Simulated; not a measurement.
Spin-resolved density of states of CrAgS2 (R3m)

```
Cr Ag S
1.0
     1.74870    1.00961    6.82700
    -1.74870    1.00961    6.82700
     0.00000   -2.01922    6.82700
Cr Ag S
1 1 2
Direct
  0.00000 0.00000 0.00000
  0.15600 0.15600 0.15600
  0.27130 0.27130 0.27130
  0.73410 0.73410 0.73410
```

Geometry: a measured structure from COD (the entry's cell lengths or inner coordinates differ somewhat from later room-temperature determinations); nothing is relaxed.

Functional, mesh and filling: LDA, 11×11×11 k mesh, Fermi–Dirac smearing of 0.08 eV. LAPW is all-electron LAPW. Site moments are integrated in spheres about the atoms. Start moments (μB): Cr1 2.6.

Density of states, smoothed by a Gaussian of 0.15 eV:

```csv
E − E_F (eV),majority (states/eV/cell),minority (states/eV/cell)
-7.00,0.01,0.00
-6.70,0.26,0.02
-6.40,1.16,0.46
-6.10,1.63,1.58
-5.80,1.20,1.36
-5.50,2.09,1.62
-5.20,2.04,2.25
-4.90,2.60,2.49
-4.60,4.10,3.99
-4.30,2.58,2.85
-4.00,3.38,2.58
-3.70,2.65,3.16
-3.40,3.05,1.29
-3.10,2.58,2.19
-2.80,1.12,2.66
-2.50,1.76,1.57
-2.20,1.93,1.75
-1.90,1.76,2.00
-1.60,0.97,1.56
-1.30,1.95,0.80
-1.00,2.21,0.39
-0.70,3.47,0.10
-0.40,1.98,0.01
-0.10,0.22,0.01
0.20,0.04,0.25
0.50,0.52,0.90
0.80,1.22,1.56
1.10,1.33,1.49
1.40,1.92,2.06
1.70,1.34,3.05
2.00,0.32,1.79
2.30,0.11,1.56
2.60,0.33,1.94
2.90,0.62,1.81
3.20,0.87,0.82
3.50,0.98,0.81
3.80,0.61,1.06
4.10,0.40,1.03
4.40,0.46,0.48
```

**Question.** What spin moment does the cell carry?

**Answer.** 2.99 μB. Site moments (μB): Cr1 2.87, Ag2 0.02, S3 -0.05, S4 -0.01.

Löwdin populations of d and f shells (filled inner shells left out):

| shell | up | down |
| --- | --- | --- |
| Cr1 3d | 3.91 | 0.95 |
| Ag2 4d | 4.92 | 4.92 |

The runs typed with the search for lower states off end where their start leads. None of this fixes the real material's magnetic order: only patterns that fit the cell were computed, at zero temperature, with a functional that can overstate moments.

The run behind this (4 atoms in its input) needed 6.8 min of wall time on 2 threads of Arm Neoverse V1, with a peak memory of 1.5 GiB. Command: `dft run input.yaml --threads 2 --pin off --max-ram 6144MiB --backend cpu --events-out ev --progress --plain --runs-dir out`. The host was shared with other jobs. The program was a development build.
